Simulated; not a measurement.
Write the native input for the program that does the following.

```
Task                                : band structure
Functional                          : PBEsol
Potentials or basis                 : built-in PAW
Cutoff                              : 420 eV (not typed: the program's choice for these potentials)
k mesh                              : 7 × 7 × 7
Occupations                         : fermi-dirac, width 0.05 eV
Spin                                : no spin polarisation
Path                                : [["G", "L", "B1"], ["B", "Z", "G", "X"], ["Q", "F", "P1", "Z"], ["L", "P"]]
Points for each segment of the path : 14
```

The system is In2SbAs.

```
CELL_PARAMETERS angstrom
2.26983 1.31049 7.40137
-2.26983 1.31049 7.40137
0.00000 -2.62098 7.40137
ATOMIC_POSITIONS crystal
Sb 0.62469 0.62469 0.62469
In 0.49513 0.49513 0.49513
In 0.00491 0.00491 0.00491
As 0.12526 0.12526 0.12526
```

The cell comes from a database or a generator and needn't be the stable form of this composition.

The input as run:

input.yaml

```yaml
crystal:
  lattice:
    - [2.2698330372, 1.3104887151, 7.4013705548]
    - [-2.2698330372, 1.3104887151, 7.4013705548]
    - [0.0, -2.6209774301, 7.4013705548]
  atoms:
    - { symbol: Sb, position: [0.624691, 0.624691, 0.624691] }
    - { symbol: In, position: [0.495133, 0.495133, 0.495133] }
    - { symbol: In, position: [0.004911, 0.004911, 0.004911] }
    - { symbol: As, position: [0.125265, 0.125265, 0.125265] }
hamiltonian:
  xc: pbesol
  pseudopotentials: { kind: paw }
kpoints:
  mp_grid: { grid: [7, 7, 7] }
  band_path:
    path:
      - [[0.0, 0.0, 0.0], [0.5, 0.0, 0.0], [0.5, 0.1875668943, -0.1875668943]]
      - [[0.8124331057, 0.5, 0.1875668943], [0.5, 0.5, 0.5], [0.0, 0.0, 0.0], [0.3437834471, 0.0, -0.3437834471]]
      - [[0.6562165529, 0.3437834471, 0.0], [0.5, 0.5, 0.0], [0.6562165529, 0.6562165529, 0.1875668943], [0.5, 0.5, 0.5]]
      - [[0.5, 0.0, 0.0], [0.8124331057, 0.3437834471, 0.3437834471]]
    npoints: 14
scf:
  occupations: { method: fermi_dirac, width: 0.05 }
  n_extra_bands: 10
output:
  forces: true
  stress: true
  eigenvalues: true
  fatbands: true
```

Potentials or basis: built-in PAW.

Run with:

```console
$ dft run input.yaml --threads 2 --pin off --max-ram 5632MiB --backend cpu --events-out ev --progress --plain --runs-dir out
```

Results of the run:

- Pressure: -2.2 GPa
- Largest force: 0.027 eV/Å
- Band gap on the k mesh: none (metal or under the smearing width)

Caveat: spin-orbit coupling is left out, which moves the levels of the heavy elements; the PAW data sets come from PBE, with cores solved anew for the run's functional, which leaves a small shift of forces and pressure.

Run time: 18 s on 2 threads of Intel(R) Xeon(R) 6975P-C (Granite Rapids), with other jobs on the host, peak memory 0.64 GiB.
